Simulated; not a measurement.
This was printed by a script on the program, Python API, for a single point from a YAML input of Sr2H5Rh, space group I4mm. What did the script look like? Level of theory: PBE, PAW, cutoff 476 eV, 6×6×6 k-points, Fermi-Dirac smearing of 0.1 eV.

```xyz
8
Lattice="-2.6684 2.6684 3.8783 2.6684 -2.6684 3.8783 2.6684 2.6684 -3.8783" Properties=species:S:1:pos:R:3 pbc="T T T"
Sr    0.0000    2.6684    1.9343
Sr    2.6684    0.0000    1.9343
H    -1.4864    1.4864    3.8338
H     1.1820    1.1820   -0.0445
H     1.4864    1.4864    3.8338
H     1.4864   -1.4864    3.8338
H     0.0000    0.0000    1.8577
Rh    0.0000    0.0000    0.0597
```

```console
$ python yaml_run_sr2h5rh.py
DeckWarning: the atoms were moved onto the symmetric positions of the space group found under crystal.symmetry.tolerance 1.0e-5 (fractional; no operation is sought that the atoms, as they stand in a round, miss by more than twice it, and no atom is moved by as much as it), and the run uses the moved positions. Before a round's move an operation carried an atom to 7.76e-6 Å from where it should land, the largest such distance. Atom 3 (counting from 0) moved farthest, by 4.31e-6 Å; the longest [...]
free energy      -13575.20970 eV
per atom         -1696.90121 eV
SCF iterations   7  (converged: True)
forces (eV/A)
  Sr    0.0000    0.0000   -0.0139
  Sr   -0.0000    0.0000   -0.0139
  H     0.0838   -0.0838   -0.0117
  H     0.0838    0.0838   -0.0117
  H    -0.0838   -0.0838   -0.0117
  H    -0.0838    0.0838   -0.0117
  H    -0.0000   -0.0000    0.0429
  Rh    0.0000    0.0000    0.0319
energy terms (eV)
  e_band                           -516.53271
  e_kinetic                        1133.23916
  e_local                         -4483.53587
  e_nonlocal                        763.04292
  e_hartree                        1544.56233
  e_xc                             -615.69719
  e_vxc                            -663.67147
  e_paw                           -8978.08646
  e_vpaw                           -354.72784
  e_augmentation_tail                -0.00170
  e_ewald                         -2938.72766
  e_smearing                         -0.00525
doubts on the final state: none
warnings: none
```
(Warnings from the package without file and line, shortened.)

One script that gives this output:

`yaml_run_sr2h5rh.py`
```python
"""Run a YAML input for Sr2H5Rh from Python."""

import dft as az

INPUT = """
crystal:
  lattice:
    - [-2.668367, 2.668367, 3.878292]
    - [2.668367, -2.668367, 3.878292]
    - [2.668367, 2.668367, -3.878292]
  atoms:
    - { symbol: Sr, position: [0.74937, 0.24937, 0.5] }
    - { symbol: Sr, position: [0.24937, 0.74937, 0.5] }
    - { symbol: H, position: [0.772781, 0.215753, 0.0] }
    - { symbol: H, position: [0.215753, 0.215753, 0.442973] }
    - { symbol: H, position: [0.772781, 0.772781, 0.557027] }
    - { symbol: H, position: [0.215753, 0.772781, 0.0] }
    - { symbol: H, position: [0.239497, 0.239497, 0.0] }
    - { symbol: Rh, position: [0.007694, 0.007694, 0.0] }
kpoints:
  mp_grid: { grid: [6, 6, 6] }
hamiltonian:
  xc: pbe
scf:
  occupations: { method: fermi_dirac, width: 0.1 }
basis:
  ecutwfc: "35 Ry"
output:
  forces: true
"""

result = az.Session.from_yaml(INPUT).plan(threads=1).execute()
r = result.report

print(f"free energy      {r['free_energy_ev']:.5f} eV")
print(f"per atom         {r['free_energy_ev'] / len(result.lattice.sites):.5f} eV")
print(f"SCF iterations   {r['n_iterations']}  (converged: {r['converged']})")

# forces, one row an atom
print("forces (eV/A)")
for site, force in zip(result.lattice.sites, r["forces_ev_ang"]):
    print(f"  {site.symbol:2s} {force[0]:9.4f} {force[1]:9.4f} {force[2]:9.4f}")

print("energy terms (eV)")
for term, value in r["components"].items():
    if abs(value) > 1e-9:
        print(f"  {term:26s} {value:16.5f}")

print("doubts on the final state:", r["published_state_doubts"] or "none")
print("warnings:", sorted({n["data"]["kind"] for n in result.notices if n["data"].get("severity") in ("warning", "doubt")}) or "none")
```

Notes:
- Absolute energies stand on the zero of these potentials, so only differences at equal settings mean something.
- The energy terms are those on the plane-wave grid, with the one-centre PAW part apart; e_band, e_vxc and e_vpaw aren't summands of the total.
- The structure comes from a database of computed cells and needn't be a stable or known phase.
- Gaps and levels are Kohn-Sham values on a finite set of k-points, without spin-orbit coupling.
- Wall time of the script: 2.9 s on 1 thread of AMD EPYC 9R45 96-Core Processor (Zen 5) (shared host), peak memory 0.46 GiB.

(Lines on the test bed's own set-up are left out of the output.)
